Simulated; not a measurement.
# AgI (F-43m): notebook, part 2 of 2

The steps go on from the part before.

## 5. Relaxation of cell and atoms, PBEsol+D3(BJ)

Contents of input.yaml:

```yaml
crystal:
  lattice:
    - [0.0, 3.2365, 3.2365]
    - [3.2365, 0.0, 3.2365]
    - [3.2365, 3.2365, 0.0]
  atoms:
    - { symbol: I, position: [0.75, 0.75, 0.75] }
    - { symbol: Ag, position: [0.0, 0.0, 0.0] }
hamiltonian:
  xc: pbesol
  pseudopotentials: { kind: paw }
  dispersion: d3bj
kpoints:
  mp_grid: { grid: [7, 7, 7] }
scf:
  occupations: { method: fermi_dirac, width: 0.05 }
output:
  forces: true
  stress: true
  eigenvalues: true
relax:
  f_tol: 0.01
  max_steps: 40
  cell: { stress_tol: 0.05 }
```

Potentials or basis: built-in PAW.

Started as:

```console
$ dft run input.yaml --threads 2 --pin off --max-ram 5632MiB --backend cpu --events-out ev --progress --plain --runs-dir out
```

Standard output:

```text
Warning: RAYON_NUM_THREADS=2 ignored (pool sized by the plan → 2); use --threads N
Engine: dft, aarch64-unknown-linux-gnu
Pseudopotentials: kind: paw
Pseudopotential: I, paw, valence charge 17, recommended cutoff 420 eV (normal), I.paw
Pseudopotential: Ag, paw, valence charge 19, recommended cutoff 420 eV (normal), Ag.paw
Functional definition: PBEsol
  exchange = pbesol_x
  correlation = pbesol_c
Crystal: 2 atoms, lattice volume = 67.804 Å³
Basis set: ecut = 420 eV, 1363 PW (Γ), exchange–correlation on 64×64×64 points (8 copies of the dense FFT grid, shifted against one another)
Bands: 22, of which v1, the nominal top of the filled ones, is band 18 counted from 1 (17 counted from 0)
Symmetry: 24 space group operations
Space group: F-43m (ITA 216), of the structure as read, at distance tolerance 4.1e-5 Å
k-points: 20 of 343 (time reversal used)
Non-local potential: I, projectors of the file, l = 0: 2, l = 1: 2, l = 2: 2, l = 3: 2
Non-local potential: Ag, projectors of the file, l = 0: 3, l = 1: 2, l = 2: 2, l = 3: 1
PAW form: soft (Blöchl's): semilocal exchange-correlation on the pseudo side does not see the compensation charge
PAW frozen core: I, regenerated for the run's functional, and the local potential with it (the file was generated under x = pbe(κ = 0.804, μ = 0.2195149727645171), c = pbe(β = 0.06672455060314922))
PAW frozen core: Ag, regenerated for the run's functional, and the local potential with it (the file was generated under x = pbe(κ = 0.804, μ = 0.2195149727645171), c = pbe(β = 0.06672455060314922))
PAW one-centre angular grid: I, 590 points (default); XC on 64 Gauss nodes
PAW one-centre angular grid: Ag, 590 points (default); XC on 64 Gauss nodes
Initial density: superposition of atomic densities (neutral atoms: chi_scale 0, normalization atom), corrected by the library's trained network
Initial wavefunctions: pseudopotential atomic-orbital guess
Functional: x = pbesol(κ = 0.804, μ = 0.12345679012345678), c = pbesol(β = 0.046)
SCF iter   1: F=—  HF=-14955.555698 eV  |F-HF|=—  |Δ(HF+E_count)|=         —  Δρ=4.40e-3  dr2=1.35e-2  ethr=1.77e-3  ⟨swp⟩=6.2  Hψ=2150  notcnv=0
preconditioner: auto → none  [insulator: Δε(μ)=1.154 eV  Ē_g=9.562 eV  σ=0.050 eV  W_gap=1.00  n_scr=14 (ndim 8)  ℏωp=19.1 eV  f_vac=0.216  D(μ)=0.00/eV (n_scr^D=0)  ε∞_Penn≈5.0]
SCF iter   2: F=—  HF=-14955.552062 eV  |F-HF|=—  |Δ(HF+E_count)|=   3.64e-3  Δρ=1.76e-3  dr2=1.50e-3  ethr=3.74e-5  ⟨swp⟩=2.0  Hψ=1005  notcnv=0
SCF iter   3: F=—  HF=-14955.551866 eV  |F-HF|=—  |Δ(HF+E_count)|=   1.96e-4  Δρ=7.60e-4  dr2=2.68e-4  ethr=4.18e-6  ⟨swp⟩=2.0  Hψ=780  notcnv=0
SCF iter   4: F=—  HF=-14955.551898 eV  |F-HF|=—  |Δ(HF+E_count)|=   3.15e-5  Δρ=3.18e-4  dr2=3.67e-5  ethr=7.45e-7  ⟨swp⟩=2.0  Hψ=586  notcnv=0
SCF iter   5: F=—  HF=-14955.551927 eV  |F-HF|=—  |Δ(HF+E_count)|=   2.92e-5  Δρ=4.97e-5  dr2=1.08e-6  ethr=1.02e-7  ⟨swp⟩=2.0  Hψ=620  notcnv=0
SCF iter   6: F=-14955.551929 eV  HF=-14955.551929 eV  |F-HF|=5.52e-8  |Δ(HF+E_count)|=   1.67e-6  Δρ=6.33e-6  dr2=2.26e-8  ethr=2.78e-10  ⟨swp⟩=4.8  Hψ=2186  notcnv=0
[... 49 lines left out ...]
Free energy (F): -14955.573948 eV
Harris-Foulkes:  -14955.573948 eV  (|F-HF|=1.82e-12)
Internal energy: -14955.573948 eV  (E = F + TS)
E sigma→0 (E₀):  -14955.573948 eV
Entropy (-TS):   -0.000000 eV (-0.000 meV/atom)
Fermi energy:    8.291673 eV
--- Per-component energies (eV) ---
  E_band       = -758.473323
  E_kinetic    = 718.091590
  E_local      = -5370.241967  (includes V_loc(G=0)·N_el)
  E_nonlocal   = -3.604615
  E_hartree    = 2545.556535
  E_xc         = -309.716704
  E_vxc        = -361.323529  (∫ρ·V_xc dr)
  E_paw        = -8573.908642  (= ΣΔE_a)
  E_vpaw       = -832.508188  (= ΣTr[D̂ρ^β])
  E_aug_tail   = 0.000308  (compensation charges beyond the density's cutoff)
  E_ewald      = -3961.816655
  E_disp       = -0.668677  (pairwise vdW)
  E_core_change = 0.734881  (= ΣΔE_core)
  E_smearing   = -0.000000  (= −TS)
  E_closure    = 0.000000  (closes the sum)
  Σ components = -14955.573948   (vs F -14955.573948, Δ=0.00e0)
--- Forces (eV/Å), atoms counted from 1 ---
  atom   1  I      0.00000000    -0.00000000    -0.00000000
  atom   2  Ag    -0.00000000    -0.00000000     0.00000000
  max |Σ_I F_I| component: 2.89e-17 eV/Å
--- Stress (GPa, compression-positive) ---
        0.002852      -0.000000      -0.000000
       -0.000000       0.002852       0.000000
       -0.000000      -0.000000       0.002852
  P = ⅓ Tr σ = 0.0029 GPa (0.029 kbar)
--- Band table (eV; the first three rows and the last of 20) ---
  k-point 0: bands = ["-83.1046", "-46.6451", "-46.6451", "-46.6451", "-37.3606", "-37.3606", "-37.3606", "-37.3558", "-37.3558", "-5.5712", "3.0177", "3.0177", "3.0177", "4.2826", "4.2826", "7.6619", "7.6619", "7.6619", "8.8562", "13.2377", "13.2377", "13.2377"]
  k-point 1: bands = ["-83.1046", "-46.6452", "-46.6451", "-46.6451", "-37.3607", "-37.3606", "-37.3606", "-37.3558", "-37.3558", "-5.5086", "2.9777", "3.0559", "3.0559", "4.2769", "4.2769", "6.7250", "7.4988", "7.4988", "9.6533", "13.0036", "13.4766", "13.4766"]
  k-point 2: bands = ["-83.1046", "-46.6452", "-46.6451", "-46.6451", "-37.3609", "-37.3606", "-37.3606", "-37.3558", "-37.3558", "-5.3623", "2.9407", "3.1380", "3.1380", "4.2819", "4.2819", "5.4703", "7.1505", "7.1505", "10.2397", "13.5029", "13.7775", "13.7775"]
  k-point 19: bands = ["-83.1046", "-46.6453", "-46.6452", "-46.6452", "-37.3610", "-37.3607", "-37.3605", "-37.3558", "-37.3557", "-5.1125", "3.0282", "3.3102", "3.5610", "4.2024", "4.4120", "4.6705", "5.3055", "5.9657", "12.0664", "12.7967", "14.1620", "14.9882"]
--- Relaxed structure (4 steps of the walk, 4 accepted, 1 SCFs on fresh bases) ---
  F+E_penalty+E_count = -14955.57394780 eV   max|allowed force component| = 9.252e-18 eV/Å   (the final SCF, on the basis selected at the relaxed cell)
  cell:  # Å, volume = 64.2333 Å³
    - [-1.114142566249317e-33, 3.178655296974677, 3.178655296974677]
    - [3.178655296974677, 3.4587141929407605e-33, 3.178655296974677]
    - [3.178655296974677, 3.178655296974677, 4.394990646929492e-33]
  atoms:
    - { symbol: I, position: [0.75, 0.75, 0.75] }
    - { symbol: Ag, position: [6.6201052468122965e-34, -4.487786702895226e-34, -6.6201052468122965e-34] }
```

It took 9.3 s on 2 threads of Arm Neoverse V2, shared host; peak memory 0.35 GiB.

Results:

| Quantity | Value |
| --- | --- |
| Free energy | -14955.5739 eV |
| Relaxed volume | 32.12 Å³/atom |
| Relaxed cell | a = 4.495 Å, b = 4.495 Å, c = 4.495 Å, α = 60.00°, β = 60.00°, γ = 60.00° |
| Space group after relaxing (to 0.05 Å) | F-43m (No. 216) |
| Energy gained by relaxing | 11.0 meV/atom |
| Ionic steps | 5 |
| Pressure after relaxing | 0.0 GPa |
| Band gap on the k mesh | 1.19 eV, direct |

The path:
| step | energy change (eV) | largest force (eV/Å) | volume (Å³) |
| --- | --- | --- | --- |
| 1 | 0.0000 | 0.0000 | 67.80 |
| 2 | -0.0215 | 0.0000 | 63.41 |
| 3 | -0.0227 | 0.0000 | 64.33 |
| 4 | -0.0227 | 0.0000 | 64.23 |
| 5 | -0.0220 | 0.0000 | 64.23 |

Final structure:
```
CELL_PARAMETERS angstrom
0.00000 3.17866 3.17866
3.17866 0.00000 3.17866
3.17866 3.17866 0.00000
ATOMIC_POSITIONS crystal
I 0.75000 0.75000 0.75000
Ag 0.00000 0.00000 0.00000
```

Caveat: odd divisions of the mesh miss points on the zone boundary, where band edges often lie, so the gap on the mesh can be too wide; the plane-wave basis is chosen anew once the cell has moved, so the energies of steps on either side of that aren't comparable; spin-orbit coupling is left out, which moves the levels of the heavy elements; the PAW data sets come from PBE, with cores solved anew for the run's functional, which leaves a small shift of forces and pressure.

## 6. The runs side by side

```csv
level,spin,k mesh,gap on the mesh (eV),pressure (GPa),relaxed volume (Å³/atom)
PBEsol,"SOC, no magnetisation",5 × 5 × 5,0.97,0.0,33.60
PBEsol,off,5 × 5 × 5,1.20,0.0,33.59
PBEsol,off,7 × 7 × 7,1.20,0.0,33.55
PBEsol+D3(BJ),off,7 × 7 × 7,1.19,0.0,32.12
```

Alike in all rows: task relaxation of cell and atoms; potentials or basis built-in PAW; cell relaxed; cutoff (eV) 420; smearing fermi-dirac 0.05 eV.

Caveats: odd divisions of the mesh miss points on the zone boundary, where band edges often lie, so the gap on the mesh can be too wide; the plane-wave basis is chosen anew once the cell has moved, so the energies of steps on either side of that aren't comparable; the PAW data sets come from PBE, with cores solved anew for the run's functional, which leaves a small shift of forces and pressure; spin-orbit coupling is left out, which moves the levels of the heavy elements (some runs).

Absolute energies hang on the potentials; compare differences alone.
